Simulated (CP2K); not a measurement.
Write the native input for CP2K 2026.2 that does the following.

```
Task                                    : single point
Functional                              : PBEsol
Dispersion                              : D3(BJ)+ATM
Potentials or basis                     : POTENTIAL_UZH Hf GTH-PBE-q12, C GTH-PBE-q4; TZVP-MOLOPT-PBE-GTH basis
Density cutoff                          : 6123 eV
k mesh                                  : 10 × 10 × 10
Occupations                             : fermi-dirac, width 0.05 eV
Spin                                    : no spin polarisation
SCF solver                              : diagonalisation with k points
Quickstep method                        : GPW
EPS_DEFAULT                             : 1.0E-10
EPS_SCF                                 : 1.0E-6
MAX_SCF                                 : 100
SCF_GUESS                               : ATOMIC
k points reduced by the point group     : yes
Mesh centred on Gamma                   : yes
CHOLESKY                                : OFF
EPS_EIGVAL                              : 1.0E-7
MIXING METHOD                           : BROYDEN_MIXING
MIXING ALPHA                            : 0.4
NBUFFER                                 : 8
NGRIDS                                  : 5
Basis sets                              : Hf TZVP-MOLOPT-PBE-GTH-q12, C TZVP-MOLOPT-PBE-GTH-q4
Potentials                              : Hf GTH-PBE-q12 of POTENTIAL_UZH, C GTH-PBE-q4 of POTENTIAL_UZH
ADDED_MOS                               : [13]
REL_CUTOFF (Ry)                         : 60 Ry
MIXING BETA (1/bohr)                    : 1.5 1/bohr
CUTOFF of the grids                     : 450 Ry
Cutoff radius of the dispersion sum (A) : 20
```

HfC:

```
Hf C
1.0
     3.28805    0.00000    0.00000
     1.64402    2.84753    0.00000
     1.64402    0.94918    2.68468
Hf C
1 1
Direct
  0.50000 0.50000 0.50000
  0.00000 0.00000 0.00000
```

These files were run (other wordings do the same):

hfc_scf.inp

```
&GLOBAL
  PROJECT hfc_scf
  RUN_TYPE ENERGY_FORCE
  PRINT_LEVEL LOW
&END GLOBAL
&FORCE_EVAL
  METHOD QS
  STRESS_TENSOR ANALYTICAL
  &DFT
    BASIS_SET_FILE_NAME BASIS_MOLOPT_UZH
    POTENTIAL_FILE_NAME POTENTIAL_UZH
    &MGRID
      CUTOFF 450
      REL_CUTOFF 60
      NGRIDS 5
    &END MGRID
    &QS
      METHOD GPW
      EPS_DEFAULT 1.0E-10
    &END QS
    &KPOINTS
      SCHEME MONKHORST-PACK 10 10 10
      GAMMA_CENTERED T
      SYMMETRY T
      SYMMETRY_BACKEND SPGLIB
    &END KPOINTS
    &SCF
      SCF_GUESS ATOMIC
      EPS_SCF 1.0E-6
      MAX_SCF 100
      ADDED_MOS 13
      CHOLESKY OFF
      EPS_EIGVAL 1.0E-7
      &DIAGONALIZATION ON
        ALGORITHM STANDARD
      &END DIAGONALIZATION
      &MIXING ON
        METHOD BROYDEN_MIXING
        ALPHA 0.4
        BETA 1.5
        NBUFFER 8
      &END MIXING
      &SMEAR ON
        METHOD FERMI_DIRAC
        ELECTRONIC_TEMPERATURE [K] 580.226
      &END SMEAR
    &END SCF
    &XC
      &XC_FUNCTIONAL
        &GGA_X_PBE_SOL
        &END GGA_X_PBE_SOL
        &GGA_C_PBE_SOL
        &END GGA_C_PBE_SOL
      &END XC_FUNCTIONAL
      &VDW_POTENTIAL
        POTENTIAL_TYPE PAIR_POTENTIAL
        &PAIR_POTENTIAL
          TYPE DFTD3(BJ)
          REFERENCE_FUNCTIONAL PBEsol
          PARAMETER_FILE_NAME dftd3.dat
          R_CUTOFF 20
          CALCULATE_C9_TERM T
          REFERENCE_C9_TERM T
        &END PAIR_POTENTIAL
      &END VDW_POTENTIAL
    &END XC
    &PRINT
      &KPOINTS ON
      &END KPOINTS
      &MULLIKEN ON
      &END MULLIKEN
      &MO ON
        ENERGIES T
        OCCUPATION_NUMBERS T
        &EACH
          QS_SCF 0
        &END EACH
        ADD_LAST NUMERIC
      &END MO
      &E_DENSITY_CUBE ON
        STRIDE 1
      &END E_DENSITY_CUBE
      &V_HARTREE_CUBE ON
        STRIDE 1
      &END V_HARTREE_CUBE
      &ELF_CUBE ON
        STRIDE 1
      &END ELF_CUBE
    &END PRINT
  &END DFT
  &SUBSYS
    &CELL
      A 3.2880465325 0.0000000000 0.0000000000
      B 1.6440232663 2.8475318260 0.0000000000
      C 1.6440232663 0.9491772753 2.6846787517
      PERIODIC XYZ
    &END CELL
    &COORD
      SCALED
      Hf  0.5000000000 0.5000000000 0.5000000000
      C   0.0000000000 0.0000000000 0.0000000000
    &END COORD
    &KIND Hf
      BASIS_SET TZVP-MOLOPT-PBE-GTH-q12
      POTENTIAL GTH-PBE-q12
    &END KIND
    &KIND C
      BASIS_SET TZVP-MOLOPT-PBE-GTH-q4
      POTENTIAL GTH-PBE-q4
    &END KIND
    &PRINT
      &ATOMIC_COORDINATES ON
      &END ATOMIC_COORDINATES
      &CELL ON
      &END CELL
      &SYMMETRY ON
      &END SYMMETRY
    &END PRINT
  &END SUBSYS
  &PRINT
    &FORCES ON
    &END FORCES
    &STRESS_TENSOR ON
    &END STRESS_TENSOR
  &END PRINT
&END FORCE_EVAL
```

Potentials or basis: POTENTIAL_UZH Hf GTH-PBE-q12, C GTH-PBE-q4; TZVP-MOLOPT-PBE-GTH basis.

Command:

```bash
$ OMP_NUM_THREADS=1 cp2k.psmp -i hfc_scf.inp -o hfc_scf.out
```

It gave:

```
Pressure               : -10.7 GPa
Band gap on the k mesh : none (metal or under the smearing width)
Mulliken charges       : Hf +0.19; C -0.19 e
```

Caveat: Mulliken charges move with the basis; the potentials were made for another functional, which shifts forces and pressure; the basis of atomic orbitals isn't converged, which shifts pressures, moduli and gaps; pairwise dispersion overbinds metals, which lowers pressure and volume.

Wall time 2.1 min on 1 thread of Arm Neoverse V1, on a shared host, peak memory 0.33 GiB.
